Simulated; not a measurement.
LaRh3B2

**What was measured.** A cell as deposited of hexagonal LaRh3B2 (space group P6/mmm), temperature not stated, from the Crystallography Open Database (1983, doi:10.1016/0304-8853(83)90060-4), has a, c = 5.483, 3.141 Å and 13.63 Å³/atom.

Method: r²SCAN, scalar-relativistic; no spin polarisation; PAW, 500 eV, 6×6×10 k-mesh, Gaussian smearing of 0.05 eV. The datasets are the program's generated set soft_2.

```xyz
6
Lattice="5.4764 0.0000 0.0000 -2.7382 4.7427 0.0000 0.0000 0.0000 3.1514" Properties=species:S:1:pos:R:3 pbc="T T T"
La    0.0000    0.0000    0.0000
B     0.0000    3.1618    0.0000
B     2.7382    1.5809    0.0000
Rh    2.7382    0.0000    1.5757
Rh    1.3691    2.3714    1.5757
Rh   -1.3691    2.3714    1.5757
```

The chain of runs began from a cell as deposited in COD, expanded in volume.

The cell above was scaled in volume, and shape and atoms were relaxed at each volume within its symmetry. Energies are counted from the cell above.

Cell and atoms are those of this level's equilibrium.

```
V (Å³/atom)  ΔE (meV/atom)  P from the stress (GPa)
     13.096          15.30                     9.34
     13.369           3.67                     4.41
     13.642           0.00                    -0.01
     13.915           3.42                    -3.95
     14.188          13.19                    -7.48
     14.597          38.41                   -12.13
```

Task: Do the energies and the pressures agree? Compare −ΔE/ΔV between neighbouring points (1 meV/Å³ = 0.1602 GPa) with the mean of their pressures.

Result: 
| interval (Å³/atom) | −ΔE/ΔV (GPa) | mean P (GPa) |
| --- | --- | --- |
| 13.10 to 13.37 | 6.8 | 6.9 |
| 13.37 to 13.64 | 2.2 | 2.2 |
| 13.64 to 13.91 | -2.0 | -2.0 |
| 13.91 to 14.19 | -5.7 | -5.7 |
| 14.19 to 14.60 | -9.9 | -9.8 |
They differ by 0.07 GPa at most.

Task: What do the two routes give for V0, B0 and B0′?

Result: A third-order Birch–Murnaghan fit of the energies: V0 = 13.64 Å³/atom, B0 = 208 GPa, B0′ = 4.5. A polynomial of P in ln V, with B = −dP/d ln V at P = 0: V0 = 13.64 Å³/atom, B0 = 209 GPa, B0′ = 4.6.

B0·V0 = 208.4 GPa × 13.64 Å³ = 17.74 eV/atom sets the scale: near the minimum ΔE ≈ ½ B0 V0 x², with x = V/V0 − 1, and a pressure of 2.1 GPa squeezes the volume by about 1 %. At the ends of the curve: x = −4.0 % predicts 14.2 meV/atom and the run gives 15.3; x = +7.0 % predicts 43.5 meV/atom and the run gives 38.4. The lopsidedness is anharmonic: atoms resist being pushed together more than being pulled apart.

**Comparison.** The computed cell (5.476, 3.151 Å, 13.64 Å³/atom) differs from the database's by +0.1 % in volume, about +0.0 % in length. Agreement this close is partly luck: the calculation is for a static lattice, the crystal has zero-point motion and thermal expansion.

Spin–orbit coupling, which matters for such heavy elements, is left out. The run is a metal.

The matching energy and stress curves show that the equation of state is numerically sound, though not that the functional is accurate. The near-perfect volume also hides a small compensation: the computed cell is slightly short in a and slightly long in c, so the axial ratio is a stricter test than the volume.

The bulk modulus is that of a stiff intermetallic, far above what is usual for elemental lanthanum. The structure suggests why. Rhodium forms kagome nets with metallic Rh–Rh contacts, and boron sits in trigonal prisms between them, where Rh 4d–B 2p overlap probably provides strong covalent links between the layers. Boron atoms are too far apart for ordinary B–B bonds, so the stiffness does not come from a boron network. Lanthanum atoms repeat along c at only 3.151 Å, much closer than in the metal, which fits a largely cationic La held in a rigid Rh–B framework. How the compression divides between a and c remains open, since only the volume response is tabulated.

Wall-clock times with 6 atoms in the input, where recorded: r2SCAN fixed-volume relaxation (5 runs), 17 to 20 s each; r2SCAN single point, 36 s. They ran on 4 threads of Arm Neoverse V1. Launch command: `dft run input.yaml --threads 4 --pin off --max-ram 7168MiB --backend cpu --events-out ev --progress --plain --runs-dir out`. Each time covers all that its run computed. The hosts were shared, so the times are rough. The program was a development build.
